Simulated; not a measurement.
A 6-atom cell of HfSO (P4/nmm) from a materials database, relaxed with r2SCAN, was run under altered settings. All numbers are computed, without spin polarisation but where a row says otherwise.

```
Hf S O
1.0
     3.56858    0.00000    0.00000
     0.00000    3.56858    0.00000
     0.00000    0.00000    6.35473
Hf S O
2 2 2
Cartesian
  1.7843 0.0000 1.2468
  0.0000 1.7843 5.1079
  1.7843 0.0000 3.9985
  0.0000 1.7843 2.3563
  0.0000 0.0000 0.0000
  1.7843 1.7843 0.0000
```

The base run's other keys:
```yaml
kpoints:
  mp_grid: { grid: [4, 4, 2] }
hamiltonian:
  xc: hse06
scf:
  occupations: { method: fixed }
  n_extra_bands: 5
```

It takes 21 iterations with 1585 plane waves at 420 eV and 12 k points, and leaves a mean stress of -1.07 GPa. The gap over this mesh is 1.994 eV. It ran on 4 threads of Intel(R) Xeon(R) Processor @ 2.50GHz (Skylake/Cascade Lake) (shared host).

Outcomes, with energy and stress as changes against the base:

| setting | outcome | ΔF (meV/atom) | Δ mean stress (GPa) | gap on the mesh (eV) | iterations | wall time |
| --- | --- | --- | --- | --- | --- | --- |
| PBE hybrid, exx coeff 0.3, omega 0.2078 1/Å | converged | – | -0.8 | 2.179 | 24 | 65 s |
| PBE hybrid, exx coeff 1.5, omega 0.5 1/Å | refused | – | – | – | – | 0.07 s |
| basis.ecutrho_ratio: 12 | converged | 0.0 | 0.0 | 1.994 | 21 | 75 s |

A dash marks a value that wasn't obtained or can't be compared. Stress is positive in compression. The base took 63 s. The base's mesh is coarse for a hybrid, so its own values aren't converged.

- PBE hybrid, exx coeff 0.3, omega 0.2078 1/Å. That is 30 % exact exchange, screened with ω = 0.2078 1/Å, against HSE06's 25 % screened at 0.208 1/Å. The mean stress moves by -0.8 GPa and the gap on the mesh by +0.185 eV (to 2.179). Totals of different functionals aren't comparable.
- PBE hybrid, exx coeff 1.5, omega 0.5 1/Å. It is rejected at once. Error: invalid value for `hamiltonian.xc.exx.coeff`: must be finite and in (0, 1]; got 1.5

Within 1 meV an atom, 0.1 GPa and 0.005 eV of the base stay: basis.ecutrho_ratio: 12.

Spin-orbit coupling is left out, which matters wherever the heavy atoms make up the band edges.

The program warns that its thresholds are loose for a hybrid's stress.

The meshes of the hybrids are coarse, so their gaps aren't converged to the digits shown.
